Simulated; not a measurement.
# AgO: LAPW beside PAW, part 2 of 2

Does the method matter for AgO? The same cell, functional and mesh are run with full-potential LAPW, PAW with frozen cores and all-electron PAW on datasets made for the crystal.

DFT PBE; a database cell (COD). «Crystal datasets» are all-electron PAW datasets made for this crystal. Earlier steps stand in the parts before.

## 4. All-electron PAW on datasets made for the crystal

File input.yaml:

```yaml
crystal:
  lattice:
    - [2.926, -1.739, 0.0]
    - [2.926, 1.739, 0.0]
    - [-1.65238, 0.0, 5.24067]
  atoms:
    - { symbol: Ag, position: [0.0, 0.5, 0.0] }
    - { symbol: Ag, position: [0.5, 0.0, 0.5] }
    - { symbol: O, position: [0.916, 0.084, 0.25] }
    - { symbol: O, position: [0.084, 0.916, 0.75] }
kpoints:
  mp_grid: { grid: [10, 10, 6] }
  band_path:
    path:
      - [0.0, 0.0, 0.0]
      - [-0.3470848968, 0.3470848968, 0.0]
      - [-0.6529151032, -0.3470848968, 0.0]
      - [-0.5, -0.5, 0.0]
      - [0.0, 0.0, 0.0]
      - [-0.5, -0.5, 0.5]
      - [-0.6840058497, -0.3159941503, 0.5]
      - [-0.3159941503, 0.3159941503, 0.5]
      - [0.0, 0.0, 0.5]
    npoints: 8
scf:
  occupations: { method: fermi_dirac, width: 0.03 }
hamiltonian:
  xc: pbe
  pseudopotentials: { kind: all_electron, datasets: crystal }
output:
  forces: true
  stress: true
  eigenvalues: true
  efg: { contact_densities: true }
```

Output:

```text
hamiltonian.pseudopotentials.datasets: crystal makes datasets for this crystal and solves the spheres of its atoms anew in each pass: cutoff 480.0 eV, the density's 1920.0 eV; for an error of 0.50 meV an atom under PBE, 2.0 meV for the cell; an energy difference from a run of another recipe may be off by several times the error for the cell, under r2SCAN by more, where some 0.1 meV an atom stays at smaller errors; O in spheres of 0.921 Å, 6 of its electrons in bands; Ag in spheres of 1.117 Å, 11 of its electrons in bands, 8 on its site; only band paths and densities of states list, in semicore columns, the levels of the semicore shells that are solved separately: 4s of Ag, 4p of Ag
Ag: output.efg is read without spin–orbit coupling, which moves field gradients at and beside such atoms by some per cent and up to a factor of two; PAW files take it under magnetization.noncollinear and magnetization.spin_orbit
Engine: dft
Pseudopotentials: kind: all_electron
Pseudopotential: Ag, paw, valence charge 19, recommended cutoff 480 eV (normal), Koelling and Harmon's equation, gaussian nucleus
Pseudopotential: O, paw, valence charge 6, recommended cutoff 480 eV (normal), Koelling and Harmon's equation, gaussian nucleus
Functional definition: PBE
  parameter kappa = 0.804
  parameter beta = 0.06672455060314922
  exchange = pbe_x(kappa = kappa, mu = beta*pi^2/3)
  correlation = pbe_c(beta = beta)
Crystal: 4 atoms, lattice volume = 53.332 Å³
Basis set: ecut = 480 eV, 1259 PW (Γ), exchange–correlation on 50×50×80 points (8 copies of the dense FFT grid, shifted against one another)
Bands: 21, of which v1, the nominal top of the filled ones, is band 17 counted from 1 (16 counted from 0)
Symmetry: 4 space group operations
Space group: C2/c (ITA 15), of the structure as read, at distance tolerance 3.8e-5 Å
k-points: 172 of 600
Non-local potential: Ag, projectors of the file, l = 0: 1, l = 1: 1, l = 2: 2
Non-local potential: O, projectors of the file, l = 0: 1, l = 1: 2
PAW form: soft (Blöchl's): semilocal exchange-correlation on the pseudo side does not see the compensation charge
PAW one-centre angular grid: Ag, 590 points (default); XC on its mesh's 1805 points in the sphere
PAW one-centre angular grid: O, 110 points (default); XC on its mesh's 1917 points in the sphere
Initial density: superposition of atomic densities (neutral atoms: chi_scale 0, normalization atom)
Initial wavefunctions: pseudopotential atomic-orbital guess
Functional: x = pbe(κ = 0.804, μ = 0.2195149727645171), c = pbe(β = 0.06672455060314922)
iter 1 solved again at ethr=5.96e-2 eV; its pass at ethr=1.00e-1 eV (dr2=2.03e1 eV) is discarded
SCF iter   1: F=—  HF=-293408.642519 eV  |F-HF|=—  |Δ(HF+E_count)|=         —  Δρ=1.86e-1  dr2=2.04e1  ethr=5.96e-2  ⟨swp⟩=2.0  Hψ=17168  notcnv=0
preconditioner: auto → Kerker (q_TF=auto, 2.531 Å⁻¹)  [metal: Δε(μ)=0.005 eV  Ē_g=9.852 eV  σ=0.030 eV  W_gap=0.04  n_scr=16 (ndim 8)  ℏωp=29.6 eV  f_vac=0.000  D(μ)=2.30/eV (n_scr^D=22)]
iter 2 solved again at ethr=1.75e-3 eV; its pass at ethr=5.96e-2 eV (dr2=5.94e-1 eV) is discarded
SCF iter   2: F=—  HF=-293404.593557 eV  |F-HF|=—  |Δ(HF+E_count)|=    4.05e0  Δρ=5.36e-2  dr2=6.10e-1  ethr=1.75e-3  ⟨swp⟩=3.5  Hψ=15865  notcnv=0  defer=29
SCF iter   3: F=—  HF=-293404.406164 eV  |F-HF|=—  |Δ(HF+E_count)|=   1.87e-1  Δρ=2.65e-2  dr2=2.48e-1  ethr=1.75e-3  ⟨swp⟩=2.1  Hψ=7251  notcnv=0  defer=8
SCF iter   4: F=—  HF=-293404.361949 eV  |F-HF|=—  |Δ(HF+E_count)|=   4.42e-2  Δρ=9.43e-3  dr2=2.81e-2  ethr=7.29e-4  ⟨swp⟩=2.2  Hψ=8386  notcnv=0  defer=22
SCF iter   5: F=—  HF=-293404.361080 eV  |F-HF|=—  |Δ(HF+E_count)|=   8.68e-4  Δρ=1.47e-3  dr2=9.24e-4  ethr=8.26e-5  ⟨swp⟩=2.7  Hψ=7384  notcnv=0  defer=62
SCF iter   6: F=—  HF=-293404.362929 eV  |F-HF|=—  |Δ(HF+E_count)|=   1.85e-3  Δρ=8.95e-4  dr2=4.20e-4  ethr=2.72e-6  ⟨swp⟩=3.3  Hψ=10060  notcnv=0  defer=26
SCF iter   7: F=—  HF=-293404.362947 eV  |F-HF|=—  |Δ(HF+E_count)|=   1.79e-5  Δρ=2.60e-4  dr2=3.03e-5  ethr=1.24e-6  ⟨swp⟩=2.1  Hψ=6733  notcnv=0  defer=22
SCF iter   8: F=—  HF=-293404.362962 eV  |F-HF|=—  |Δ(HF+E_count)|=   1.49e-5  Δρ=1.33e-4  dr2=9.12e-6  ethr=8.91e-8  ⟨swp⟩=3.1  Hψ=9134  notcnv=0  defer=11
SCF iter   9: F=—  HF=-293404.362961 eV  |F-HF|=—  |Δ(HF+E_count)|=   9.81e-7  Δρ=3.25e-5  dr2=6.39e-7  ethr=2.68e-8  ⟨swp⟩=2.1  Hψ=6643  notcnv=0  defer=8
SCF iter  10: F=-293404.362961 eV  HF=-293404.362961 eV  |F-HF|=8.09e-9  |Δ(HF+E_count)|=   1.32e-7  Δρ=6.75e-6  dr2=2.98e-8  ethr=1.88e-9  ⟨swp⟩=3.1  Hψ=7853  notcnv=0  defer=8
SCF 1 converged in 10 iterations: F = -293404.362959 eV  dr2 = 2.98e-8
  Residual-converged pass: ⟨swp⟩=3.2  Hψ=9464  notcnv=0  max |occ|·‖R‖ = 6.6e-6 eV (tolerance 6.7e-6 eV)  dr2=2.93e-8  dr2_onsite=6.91e-9  max |Δocc| = 6.1e-10
NSCF: frozen V_eff on 65 k-points
SCF converged after 10 iterations
Free energy (F): -293404.362959 eV
Harris-Foulkes:  -293404.362959 eV  (|F-HF|=8.09e-9)
Internal energy: -293404.357399 eV  (E = F + TS)
E sigma→0 (E₀):  -293404.360179 eV
Entropy (-TS):   -0.005561 eV (-1.390 meV/atom)
Past the cutoff: the bands carry plane waves up to 1.75 times it, of which those up to 1.5 times it add -0.000212 eV an atom, each by itself; the spheres take 0.000092 eV an atom off the energy for waves past 1.75 times it
By the cutoff:   a pressure is off by up to 0.006 GPa (1.2 times the spheres' own share and the shells' term, over an atom's volume, and 0.004 GPa: a bound that held against runs at twice the plane waves)
Past the cutoffs: a stress includes 0.0019 GPa for waves and charges beyond them, in addition to the slope of what the spheres take
In the spheres:  the bands' charges fall short by 2.2e-6 e at most (sound up to 1e-3), those of shells solved beside the bands by 5.3e-7 e (sound up to 5e-4)
Fermi energy:    12.977321 eV
--- Per-component energies (eV) ---
  The terms above E_closure are by the made datasets' own strengths, without shells solved beside the bands.
--- Forces (eV/Å), atoms counted from 1 ---
  atom   1  Ag    -0.00000000     0.00000000     0.00000000
  atom   2  Ag     0.00000000     0.00000000     0.00000000
  atom   3  O      0.00000000     0.70900514    -0.00000000
  atom   4  O     -0.00000000    -0.70900514     0.00000000
  max |Σ_I F_I| component: 7.89e-30 eV/Å
--- Stress (GPa, compression-positive) ---
       -1.616803      -0.000000       6.764655
       -0.000000       7.373626       0.000000
        6.764655       0.000000       8.298130
  P = ⅓ Tr σ = 4.6850 GPa (46.850 kbar)
  It holds what live shells' own plane waves past their cutoff add
--- PAW observables at the nuclei: V_zz in 10²¹ V/m², potentials from the cell's mean, atoms counted from 1 ---
  atom   1  Ag V_zz =    -6.687220   η = 0.4667   by run symmetry: allowed
            electrostatic potential = -7477.959703 V   contact ρ = 948396.670802 e/Å³
  atom   2  Ag V_zz =    -6.687220   η = 0.4667   by run symmetry: allowed
            electrostatic potential = -7477.959703 V   contact ρ = 948396.670802 e/Å³
  atom   3  O  V_zz =    +4.420082   η = 0.5285   by run symmetry: allowed
            electrostatic potential = -626.741061 V   contact ρ = 2162.138048 e/Å³
  atom   4  O  V_zz =    +4.420082   η = 0.5285   by run symmetry: allowed
            electrostatic potential = -626.741061 V   contact ρ = 2162.138048 e/Å³
--- Band table (eV; the first three rows and the last of 172) ---
  k-point 0: bands = ["-5.5469", "-4.5351", "5.9874", "6.7619", "7.3599", "9.0507", "9.0751", "9.1168", "9.2203", "9.5998", "9.8946", "10.0810", "10.0879", "10.4469", "11.1642", "11.5952", "12.6710", "13.9535", "14.6638"]
  k-point 1: bands = ["-5.4868", "-4.6124", "6.1789", "6.8431", "7.3873", "8.9261", "8.9284", "9.0632", "9.2610", "9.2758", "9.7768", "9.9746", "10.4360", "10.6914", "10.9809", "11.4391", "12.8865", "13.8322", "14.9105"]
  k-point 2: bands = ["-5.3180", "-4.8153", "6.6971", "7.0860", "7.4040", "8.4114", "8.6442", "8.6767", "9.2863", "9.3642", "9.6412", "9.8339", "10.3993", "10.9203", "11.2394", "11.2819", "13.0541", "13.5347", "15.6140"]
  k-point 171: bands = ["-4.8455", "-4.8455", "7.2866", "7.2866", "7.8867", "7.8867", "7.8985", "7.8985", "9.5190", "9.5190", "9.8312", "9.8312", "10.7659", "10.7659", "11.5570", "11.5570", "12.4758", "12.4758", "18.8019"]
```

Run time: 83 s. Hardware: 1 thread, shared host.

This run gives: pressure 4.68 GPa; no gap; largest force 0.709 eV/Å; Vzz Ag1 -6.69 (η = 0.47), O3 4.42 (η = 0.53) (10²¹ V/m²).

| atom | contact density (e/Å³) |
| --- | --- |
| Ag1 | 948396.7 |
| O3 | 2162.138 |

## 5. Comparison

```
          method  pressure (GPa)  largest force (eV/Å)  Vzz Ag1 (10²¹ V/m²)  Vzz O3 (10²¹ V/m²)  SCF cycles, all passes
            LAPW            4.68                 0.708                    –                   –                      10
             PAW            4.65                 0.703                -6.77                4.45                       6
crystal datasets            4.68                 0.709                -6.69                4.42                      10
```

## 6. What came out

What follows sums up all 2 parts.

| quantity | value |
| --- | --- |
| pressure | LAPW 4.68, PAW 4.65, crystal datasets 4.68 GPa |
| gap (LAPW) | none |
| largest force | LAPW 0.708, PAW 0.703, crystal datasets 0.709 eV/Å |
| Bader charges (PAW) | Ag1 +0.86, O3 -0.86 e |

At this geometry the cell is under compression of 4.7 GPa, so it would expand if let go. Bands cross the Fermi level: the crystal is a metal at this level. Within 0.3 eV of the Fermi level the largest projected share is O 2p (56 %). The projection holds only the free atom's occupied shells (Ag 5s, Ag 4d, O 2s, O 2p in this range). The field gradient at Ag1, the largest by crystal datasets, is -6.77 by PAW and -6.69 by crystal datasets (10²¹ V/m²), within 5 %. Spin–orbit coupling is left out, which moves gradients at and beside heavy atoms by some per cent and at worst by a factor of two. PAW lies -0.03 GPa from LAPW in pressure. The forces differ by at most 5 meV/Å in a component, on a largest force of 0.708 eV/Å. The price, with the outputs that each input asks for: 4.7 min for LAPW against 50 s for PAW, about 6 to one.
